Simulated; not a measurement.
**Perturbing HPbBrO**

Base: an entry of the Crystallography Open Database (COD), ions relaxed with PBE at fixed cell.

```
CELL_PARAMETERS angstrom
7.39050 0.00000 0.00000
0.00000 4.08800 0.00000
0.00000 0.00000 10.02090
ATOMIC_POSITIONS crystal
H 0.29401 0.25000 0.38448
H 0.20599 0.75000 0.88448
H 0.79401 0.25000 0.11552
H 0.70599 0.75000 0.61552
Pb 0.19730 0.25000 0.08611
Pb 0.30270 0.75000 0.58611
Pb 0.69730 0.25000 0.41389
Pb 0.80270 0.75000 0.91389
Br 0.05411 0.75000 0.32117
Br 0.44589 0.25000 0.82117
Br 0.55411 0.75000 0.17883
Br 0.94589 0.25000 0.67883
O 0.37626 0.25000 0.46059
O 0.12374 0.75000 0.96059
O 0.87626 0.25000 0.03941
O 0.62374 0.75000 0.53941
```

Sites (sets of like atoms) are named by element and the number of their first atom in this list.

Level of theory: DFT, PBE, plane waves and PAW (field gradients read without the response of the frozen cores, which leaves them typically 4 to 6 % off), scalar-relativistic, 420 eV cutoff, Γ-centred 3×5×2 k-points, Fermi–Dirac smearing 0.02 eV.

Q: Variant: x and y compressed by 2 %, ions relaxed. What happens to the gradients (10²¹ V/m²)?

A: 

```csv
site,atoms,V_zz base,η base,V_zz variant,η variant
H,"1, 2, 3, 4",4.14,0.01,4.13,0.01
Pb,"5, 6, 7, 8",11.79,0.70,12.52,0.65
Br,"9, 10, 11, 12",3.89,0.42,4.52,0.53
O,"13, 14, 15, 16",10.34,0.05,10.31,0.07
```

The largest change of V_zz is on Pb, from 11.79 to 12.52. In per cent, |V_zz| changes by 0 on H, +6 on Pb, +16 on Br, 0 on O (all sites that start above 0.5).

Spin–orbit coupling is left out, which by the program's warning shifts gradients at and beside heavy atoms such as Pb by some per cent, and by up to a factor of two.

Time and hardware: of two timed runs behind this (inputs of 16 atoms), the shorter needed 1.8 min of wall time and the longer 2.5 min, on one thread of AMD EPYC (Zen 3). Launch command: `dft run input.yaml --threads 1 --pin off --max-ram 3072MiB --backend cpu --events-out ev --progress --plain --runs-dir out`. The hosts were shared, and the program was a development build.
